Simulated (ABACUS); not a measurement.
# GeSe (Fm-3m) in ABACUS: notebook

Runs on GeSe. Level: PBE. Tasks: single point.

All numbers are computed with ABACUS 3.10.1; they aren't measurements. Logs are shortened: lines on timing, memory, paths and dates and some standing lists are left out, and cuts for length are marked.

**1. The crystal as given**

Symmetry: Fm-3m, No. 225, cubic system. Conventional cell: a = 5.617 Å, b = 5.617 Å, c = 5.617 Å, α = 90.00°, β = 90.00°, γ = 90.00°. Se (site symmetry m-3m) is surrounded by 6 Ge at 2.81 Å. Ge (site symmetry m-3m) has 6 Se at 2.81 Å as nearest neighbours.

Measurements of this composition are mostly on another form, of space group No. 62.

**2. Single point, PBE**

INPUT reads:

```
INPUT_PARAMETERS
suffix              GeSe
calculation         scf
basis_type          lcao
pseudo_dir          ./
orbital_dir         ./
symmetry            1
dft_functional      pbe
ecutwfc             100
pseudo_rcut         10
nspin               1
nbands              19
ks_solver           genelpa
smearing_method     fd
smearing_sigma      0.00367493
scf_thr             1e-07
scf_nmax            100
mixing_type         broyden
mixing_beta         0.7
cal_force           1
cal_stress          1
out_mul             1
out_chg             1
out_pot             2
out_elf             1
```

STRU reads:

```
ATOMIC_SPECIES
Se 78.9710 Se.upf
Ge 72.6300 Ge.upf

NUMERICAL_ORBITAL
Se_confined-atom_7au_2s2p2d.orb
Ge_confined-atom_7au_2s2p2d.orb

LATTICE_CONSTANT
1.8897261246

LATTICE_VECTORS
0.0000000000 2.8084536552 2.8084536552
2.8084536552 0.0000000000 2.8084536552
2.8084536552 2.8084536552 0.0000000000

ATOMIC_POSITIONS
Direct

Se
0.0
1
0.5000000000 0.5000000000 0.5000000000 1 1 1

Ge
0.0
1
0.0000000000 0.0000000000 0.0000000000 1 1 1
```

KPT reads:

```
K_POINTS
0
Gamma
8 8 8 0 0 0
```

Potentials or basis: PseudoDojo NC SR 0.4.1 PBE standard, DZP LCAO (the cutoffs set its grid).

Started as:

```sh
> OMP_NUM_THREADS=1 mpirun -np 4 abacus > log
```

running log:

```text
ABACUS v3.10.1

               Atomic-orbital Based Ab-initio Computation at UStc

 ------------------------------------------------------------------------------------

 READING GENERAL INFORMATION
                           global_out_dir = OUT.GeSe/
                           global_in_card = INPUT
                               pseudo_dir = ./
[... 8 lines left out ...]

 READING ATOM TYPE 1
                               atom label = Se
                      L=0, number of zeta = 2
                      L=1, number of zeta = 2
                      L=2, number of zeta = 2
             number of atom for this type = 1

 READING ATOM TYPE 2
                               atom label = Ge
                      L=0, number of zeta = 2
                      L=1, number of zeta = 2
                      L=2, number of zeta = 2
             number of atom for this type = 1

                        TOTAL ATOM NUMBER = 2
DIRECT COORDINATES
    atom                   x                   y                   z     mag                  vx                  vy                  vz
taud_Se1            0.5000000000        0.5000000000        0.5000000000  0.0000        0.0000000000        0.0000000000        0.0000000000
taud_Ge1            0.0000000000        0.0000000000        0.0000000000  0.0000        0.0000000000        0.0000000000        0.0000000000

                          Volume (Bohr^3) = 298.971
                             Volume (A^3) = 44.3028

 Lattice vectors: (Cartesian coordinate: in unit of a_0)
                   +0            +2.80845            +2.80845
             +2.80845                  +0            +2.80845
             +2.80845            +2.80845                  +0
 Reciprocal vectors: (Cartesian coordinate: in unit of 2 pi/a_0)
            -0.178034           +0.178034           +0.178034
            +0.178034           -0.178034           +0.178034
            +0.178034           +0.178034           -0.178034
 The esolver type has been set to : ksdft_lcao

                PAO radial cut off (Bohr) = 10

 Read in pseudopotential file is Se.upf
                     pseudopotential type = NC
          exchange-correlation functional = PBE
                 nonlocal core correction = 1
                        valence electrons = 16
                                     lmax = 2
                           number of zeta = 3
[... 7 lines left out ...]
                PAO radial cut off (Bohr) = 10

 Read in pseudopotential file is Ge.upf
                     pseudopotential type = NC
          exchange-correlation functional = PBE
                 nonlocal core correction = 1
                        valence electrons = 14
                                     lmax = 2
                           number of zeta = 3
[... 5 lines left out ...]
                           L of projector = 2
                           L of projector = 2
     initial pseudo atomic orbital number = 18

 SETUP THE ELECTRONS NUMBER
            electron number of element Se = 16
      total electron number of element Se = 16
            electron number of element Ge = 14
      total electron number of element Ge = 14
            AUTOSET number of electrons:  = 30
                           occupied bands = 15
                                   NLOCAL = 36
                                   NBANDS = 19
                                   NBANDS = 19
                                   NLOCAL = 36

%%%%%%%%%%%%%%%%%%%%%%%%%%%%%%%%%%%%%%%%%%%%%%%%%%%%%%%%%%%%%%%%%%%%%%%%%%%%%%%%%%%%%%%%%%%%%%%%%%%%%%%%%%
 Warning: the number of valence electrons in pseudopotential > 6 for Se: [Ar] 3d10 4s2 4p4
 Warning: the number of valence electrons in pseudopotential > 4 for Ge: [Ar] 3d10 4s2 4p2
 Pseudopotentials with additional electrons can yield (more) accurate outcomes, but may be less efficient.
 If you're confident that your chosen pseudopotential is appropriate, you can safely ignore this warning.
%%%%%%%%%%%%%%%%%%%%%%%%%%%%%%%%%%%%%%%%%%%%%%%%%%%%%%%%%%%%%%%%%%%%%%%%%%%%%%%%%%%%%%%%%%%%%%%%%%%%%%%%%%

 SETUP THE PLANE WAVE BASIS
 energy cutoff for charge/potential (unit:Ry) = 400
            fft grid for charge/potential = [ 48, 48, 48 ]
                        fft grid division = [ 4, 4, 4 ]
        big fft grid for charge/potential = [ 12, 12, 12 ]
                                     nbxx = 432
                                     nrxx = 27648

 SETUP PLANE WAVES FOR CHARGE/POTENTIAL
                    number of plane waves = 40533
                         number of sticks = 1555

 PARALLEL PW FOR CHARGE/POTENTIAL
     PROC   COLUMNS(POT)             PW
        1            389          10134
        2            388          10133
        3            389          10134
        4            389          10132
 --------------- sum -------------------
        4           1555          40533
                            number of |g| = 380
                                  max |g| = 36.1335
                                  min |g| = 0.253569

----------- Double Check Mixing Parameters Begin ------------
mixing_type: broyden
mixing_beta: 0.7
mixing_gg0: 1
mixing_gg0_min: 0.1
mixing_ndim: 8
----------- Double Check Mixing Parameters End ------------

 LATTICE VECTORS: (CARTESIAN COORDINATE: IN UNIT OF A0)
                   +0            +2.80845            +2.80845
             +2.80845                  +0            +2.80845
             +2.80845            +2.80845                  +0
                       right hand lattice = 1
                                   NORM_A = 3.97175
                                   NORM_B = 3.97175
                                   NORM_C = 3.97175
                           ALPHA (DEGREE) = 60
                           BETA  (DEGREE) = 60
                           GAMMA (DEGREE) = 60

 The lattice vectors have been changed (STRU_SIMPLE.cif)

(for optimal symmetric configuration:)
                             BRAVAIS TYPE = 3
                     BRAVAIS LATTICE NAME = 03. Cubic F (face-centered)
                                    ibrav = 3
                                    IBRAV = 3
                                  BRAVAIS = FACE CENTERED CUBIC
                       LATTICE CONSTANT A = 5.61691
Original cell was already a primitive cell.
                        ROTATION MATRICES = 48
              PURE POINT GROUP OPERATIONS = 48
                   SPACE GROUP OPERATIONS = 48
                              POINT GROUP = O_h
               POINT GROUP IN SPACE GROUP = O_h

 SETUP K-POINTS
                                    nspin = 1
                   Input type of k points = Monkhorst-Pack(Gamma)
                                   nkstot = 512
                       right hand lattice = 1
(for reciprocal lattice: )
                             BRAVAIS TYPE = 2
                     BRAVAIS LATTICE NAME = 02. Cubic I (body-centered)
                                    ibrav = 2
                       right hand lattice = 1
(for k-lattice: )
                             BRAVAIS TYPE = 2
                     BRAVAIS LATTICE NAME = 02. Cubic I (body-centered)
                                    ibrav = 2
                       right hand lattice = 1
                        ROTATION MATRICES = 48
                               nkstot_ibz = 29
K-POINTS REDUCTION ACCORDING TO SYMMETRY
     IBZ    DIRECT_X    DIRECT_Y    DIRECT_Z  WEIGHT  ibz2bz
       1  0.00000000  0.00000000  0.00000000  0.0020       0
       2  0.12500000  0.12500000  0.12500000  0.0156       1
       3  0.25000000  0.25000000  0.25000000  0.0156       2
       4  0.37500000  0.37500000  0.37500000  0.0156       3
       5  0.50000000  0.50000000  0.50000000  0.0078       4
       6  0.12500000  0.12500000  0.00000000  0.0117       9
[... 21 lines left out ...]
      28 -0.12500000  0.50000000  0.37500000  0.0234     101
      29  0.50000000  0.25000000 -0.25000000  0.0117     166

                               nkstot now = 29
[... K-POINTS DIRECT COORDINATES: 29 rows ...]

           k-point number in this process = 29
       minimum distributed K point number = 29
[... stars of the k points ...]

[... K-POINTS CARTESIAN COORDINATES: 29 rows ...]

[... K-POINTS DIRECT COORDINATES: 29 rows ...]

 SETUP PLANE WAVES FOR WAVE FUNCTIONS
     energy cutoff for wavefunc (unit:Ry) = 100
              fft grid for wave functions = [ 48, 48, 48 ]
                    number of plane waves = 6375
                         number of sticks = 451

 PARALLEL PW FOR WAVE FUNCTIONS
     PROC   COLUMNS(POT)             PW
        1            112           1593
        2            113           1594
        3            113           1594
        4            113           1594
 --------------- sum -------------------
        4            451           6375

 SET NONLOCAL PSEUDOPOTENTIAL PROJECTORS
[... 6 lines left out ...]

 SETUP SEARCHING RADIUS FOR PROGRAM TO SEARCH ADJACENT ATOMS
                  longest orb rcut (Bohr) = 7
   longest nonlocal projector rcut (Bohr) = 1.94
                     search radius (Bohr) = 17.9
              searching radius is (Bohr)) = 17.9
         searching radius unit is (Bohr)) = 1.89
                         PeriodicBoundary = 1
                        Radius(unit:lat0) = 9.46
                                   glayer = [ 4, 4, 4 ]
                             glayer_minus = [ 3, 3, 3 ]

Find the coordinate range of the input atom(unit:lat0).
                                  min_tau = [ -16.9, -16.9, -16.9 ]
                                  max_tau = [ 19.7, 19.7, 19.7 ]
                                BoxNumber = [ 7, 7, 7 ]

 SETUP EXTENDED REAL SPACE GRID FOR GRID INTEGRATION
                          real space grid = [ 48, 48, 48 ]
                 big cell numbers in grid = [ 12, 12, 12 ]
             meshcell numbers in big cell = [ 4, 4, 4 ]
                        extended fft grid = [ 14, 14, 14 ]
                dimension of extened grid = [ 41, 41, 41 ]
                            UnitCellTotal = 125
              Atom number in sub-FFT-grid = 2
    Local orbitals number in sub-FFT-grid = 36
                                ParaV.nnr = 15066
                                 init_chg = atomic

 LCAO ALGORITHM --------------- ION=   1  ELEC=   1--------------------------------

 Density error is 0.02533592042
----------------------------------------------------------
     Energy           Rydberg                 eV
----------------------------------------------------------
 E_KohnSham     -421.1248264656      -5729.6972091934
 E_Harris       -420.5039744685      -5721.2500844186
 E_Fermi        0.7818228782         10.6372459705
----------------------------------------------------------
[... 67 lines left out ...]
 LCAO ALGORITHM --------------- ION=   1  ELEC=   8--------------------------------

 Density error is 7.58545938574e-08
----------------------------------------------------------
     Energy           Rydberg                 eV
----------------------------------------------------------
 E_KohnSham     -421.1329834020      -5729.8081900066
 E_KS(sigma->0) -421.1329441252      -5729.8076556187
 E_Harris       -421.1329862514      -5729.8082287742
 E_band         -35.2503290503       -479.6053314593
 E_one_elec     -203.5582186159      -2769.5516479059
 E_Hartree      115.6789558397       1573.8929381102
 E_xc           -92.0196567853       -1251.9916602848
 E_Ewald        -241.2339852869      -3282.1567511503
 E_entropy(-TS) -0.0000785535        -0.0010687758
 E_descf        0.0000000000         0.0000000000
 E_exx          0.0000000000         0.0000000000
 E_Fermi        0.7873783017         10.7128313842
----------------------------------------------------------

 charge density convergence is achieved
 final etot is -5729.80819 eV
 EFERMI = 10.712831384 eV
The vacuum level is 7.9656759291 eV

 STATE ENERGY(eV) AND OCCUPATIONS    NSPIN == 1
 1/29 kpoint (Cartesian) = 0.0000 0.0000 0.0000 (1259 pws)
       1       -37.5437     0.00390625
       2       -37.5437     0.00390625
       3       -37.5410     0.00390625
       4       -37.5410     0.00390625
       5       -37.5410     0.00390625
       6       -14.6933     0.00390625
[... 11 lines left out ...]
      18        14.7187    6.26825e-38
      19        16.5762    4.60485e-54
[... 88 lines left out ...]
       3       -37.5410      0.0234375
       4       -37.5410      0.0234375
       5       -37.5410      0.0234375
       6       -14.6944      0.0234375
[... 11 lines left out ...]
      18        14.7756    1.20646e-37
      19        16.0676    7.22759e-49

[... levels at 23 further k points ...]

 correction force for each atom along direction 1 is 2.00654e-14
 correction force for each atom along direction 2 is -2.84763e-14
 correction force for each atom along direction 3 is -1.75453e-14
------------------------------------------------------------------------------------------
 TOTAL-FORCE (eV/Angstrom)
------------------------------------------------------------------------------------------
                       Se1         0.0000000000         0.0000000000         0.0000000000
                       Ge1         0.0000000000         0.0000000000         0.0000000000
------------------------------------------------------------------------------------------

----------------------------------------------------------------
 TOTAL-STRESS (KBAR)
----------------------------------------------------------------
        21.9162336294        -0.0000000000         0.0000000000
        -0.0000000000        21.9162336294         0.0000000000
         0.0000000000         0.0000000000        21.9162336294
----------------------------------------------------------------
 TOTAL-PRESSURE: 21.916234 KBAR

 --------------------------------------------
 !FINAL_ETOT_IS -5729.8081900066326853 eV
 --------------------------------------------
```

It took 3.5 s on 4 MPI ranks of AMD EPYC 7B13 (Zen 3), shared host; peak memory 0.4 GiB.

What came out:

```
Free energy            : -5729.8082 eV
Pressure               : 2.2 GPa
Band gap on the k mesh : 0.03 eV, direct
Mulliken charges       : Se -0.19; Ge +0.19 e
```

Levels at points of the mesh, in eV from the valence-band top:
| k point | band 11 | band 12 | band 13 | band 14 | band 15 | band 16 | band 17 | band 18 | band 19 |
| --- | --- | --- | --- | --- | --- | --- | --- | --- | --- |
| (0.00, 0.00, 0.00) | -15.09 | -5.68 | -2.47 | -2.47 | -2.47 | 4.02 | 4.02 | 4.02 | 5.88 |
| (0.50, 0.50, 0.50) | -13.62 | -9.73 | -2.26 | -2.26 | 0.00 | 0.03 | 0.44 | 0.44 | 10.35 |
| (0.50, 0.50, 0.00) | -13.31 | -7.55 | -6.60 | -4.36 | -4.36 | 3.01 | 5.59 | 5.59 | 6.79 |

Caveat: the atomic orbitals were generated for these runs and aren't a published set; Mulliken charges move with the basis; the basis of atomic orbitals isn't converged, which shifts pressures, moduli and gaps. A k mesh can miss the band edges.

[end of part 1 of 2]
